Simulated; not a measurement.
**Sr$_{2}$CoWO$_{6}$: input and output**

input.yaml

```yaml
crystal:
  lattice:
    - [0.0, 3.956196, 3.956196]
    - [3.956196, 0.0, 3.956196]
    - [3.956196, 3.956196, 0.0]
  atoms:
    - { symbol: W, position: [0.0, 0.0, 0.0] }
    - { symbol: Sr, position: [0.25, 0.25, 0.25] }
    - { symbol: Sr, position: [0.75, 0.75, 0.75] }
    - { symbol: O, position: [0.75, 0.25, 0.25] }
    - { symbol: O, position: [0.25, 0.75, 0.25] }
    - { symbol: O, position: [0.25, 0.75, 0.75] }
    - { symbol: O, position: [0.75, 0.25, 0.75] }
    - { symbol: O, position: [0.25, 0.25, 0.75] }
    - { symbol: O, position: [0.75, 0.75, 0.25] }
    - { symbol: Co, position: [0.5, 0.5, 0.5] }
  symmetry: { tolerance: 0.0003 }
kpoints:
  mp_grid: { grid: [8, 8, 8], shift: [0, 0, 0] }
  band_path:
    path:
      - [0.0, 0.0, 0.0]
      - [0.5, 0.0, 0.5]
      - [0.625, 0.25, 0.625]
      - [0.375, 0.375, 0.75]
      - [0.0, 0.0, 0.0]
      - [0.5, 0.5, 0.5]
      - [0.5, 0.25, 0.75]
      - [0.5, 0.0, 0.5]
    npoints: 8
magnetization:
  spin_polarized: false
scf:
  occupations: { method: fermi_dirac }
  lower_state_search: "off"
  max_iter: 200
hamiltonian:
  pseudopotentials: { kind: paw }
  xc: pbe
basis:
  ecutwfc: 420
  fft_grid_basis: typed
output:
  forces: true
  stress: true
  eigenvalues: true
  bader: true
  populations: true
  elf: true
  write_potential: true
  volumetric_format: npy
  dos:
    e_range: [-12, 8]
    de: 0.05
    projected: { site_lists: { Co: [Co], O: [O], Sr: [Sr], W: [W] } }
checkpoint:
  read: saved_state
```

The run starts from an earlier solution of this cell. 

Parts of the output:

```
Pseudopotentials: kind: paw
Pseudopotential: W, paw, valence charge 14, recommended cutoff 420 eV (normal), W.paw
Pseudopotential: Sr, paw, valence charge 10, recommended cutoff 420 eV (normal), Sr.paw
Pseudopotential: O, paw, valence charge 6, recommended cutoff 420 eV (normal), O.paw
Pseudopotential: Co, paw, valence charge 17, recommended cutoff 420 eV (normal), Co.paw
Functional definition: PBE
  exchange = pbe_x(kappa = kappa, mu = beta*pi^2/3)
  correlation = pbe_c(beta = beta)
Crystal: 10 atoms, lattice volume = 123.841 Å³
Basis set: ecut = 420 eV, 2421 PW (Γ), exchange–correlation on 80×80×80 points (8 copies of the dense FFT grid, shifted against one another)
Bands: 54, of which v1, the nominal top of the filled ones, is band 44 counted from 1 (43 counted from 0)
Symmetry: 48 space group operations
Space group: Fm-3m (ITA 225), of the structure as read, at distance tolerance 1.5e-3 Å
k-points: 29 of 512
Initial density: read from a saved state, or passed on in memory by an earlier SCF of this step, an earlier step, the calling program or the single point that the run made first
Functional: x = pbe(κ = 0.804, μ = 0.2195), c = pbe(β = 0.0667)
SCF iter   1: F=—  Δρ=6.88e-4  dr2=5.97e-4
SCF iter   2: F=—  Δρ=3.83e-4  dr2=2.10e-4
SCF iter   3: F=—  Δρ=5.54e-5  dr2=6.10e-6
SCF iter   4: F=—  Δρ=2.00e-5  dr2=9.75e-7
SCF iter   5: F=-26011.6826 eV  Δρ=8.54e-6  dr2=9.77e-8
SCF iter   6: F=-26011.6826 eV  Δρ=4.79e-6  dr2=2.04e-8
Free energy (F): -26011.6826 eV
Harris-Foulkes:  -26011.6826 eV  (|F-HF|=1.45e-8)
Internal energy: -26011.5650 eV  (E = F + TS)
E sigma→0 (E₀):  -26011.6238 eV
Entropy (-TS):   -0.1176 eV (-11.759 meV/atom)
Fermi energy:    12.6442 eV
--- Per-component energies (eV) ---
  E_band       = -621.8450
  E_kinetic    = 2433.6021
  E_local      = -8036.9156  (includes V_loc(G=0)·N_el)
  E_nonlocal   = 1148.4338
  E_hartree    = 3034.1686
  E_xc         = -1214.1527
  E_vxc        = -1331.4701  (∫ρ·V_xc dr)
  E_paw        = -16412.3300  (= ΣΔE_a)
  E_vpaw       = -903.8350  (= ΣTr[D̂ρ^β])
  E_aug_tail   = 0.0144  (compensation charges beyond the density's cutoff)
  E_ewald      = -6964.3856
  E_smearing   = -0.1176  (= −TS)
--- Forces (eV/Å), atoms counted from 1 ---
  atom   1  W      0.0000     0.0000     0.0000
  atom   2  Sr     0.0000     0.0000     0.0000
  atom   3  Sr     0.0000     0.0000     0.0000
  atom   4  O     -1.1710     0.0000     0.0000
  atom   5  O      0.0000    -1.1710     0.0000
  atom   6  O      1.1710     0.0000     0.0000
  atom   7  O      0.0000     1.1710     0.0000
  atom   8  O      0.0000     0.0000    -1.1710
  atom   9  O      0.0000     0.0000     1.1710
  atom  10  Co     0.0000     0.0000     0.0000
--- Stress (GPa, compression-positive) ---
       -5.3793       0.0000       0.0000
        0.0000      -5.3793       0.0000
        0.0000       0.0000      -5.3793
  P = ⅓ Tr σ = -5.3793 GPa (-53.793 kbar)
--- Löwdin populations: 10 sites ---
  site symbol       q [e]
     0      W     12.4625
     1     Sr      8.2818
     2     Sr      8.2818
     3      O      6.8804
     4      O      6.8804
     5      O      6.8804
     6      O      6.8804
     7      O      6.8804
     8      O      6.8804
     9     Co     15.9846
  spilling = 0.0081 (of n_electrons = 87.0000)
--- Bader charges: 10 sites ---
  site symbol  charge [e]  shift [e]
     0      W      2.7512     0.0024
     1     Sr      1.6123     0.0000
     2     Sr      1.6123     0.0000
     3      O     -1.2107     0.0007
     4      O     -1.2107     0.0007
     5      O     -1.2107     0.0007
     6      O     -1.2107     0.0007
     7      O     -1.2107     0.0007
     8      O     -1.2107     0.0007
     9     Co      1.2887     0.0020
```

Origin: a database entry at a rescaled volume. Caveats: no spin polarisation, so a magnetic state may lie lower.

Run time: the run behind this (10 atoms in its input) needed 80 s (wall time) on one thread (processor not recorded). The program was a development build.
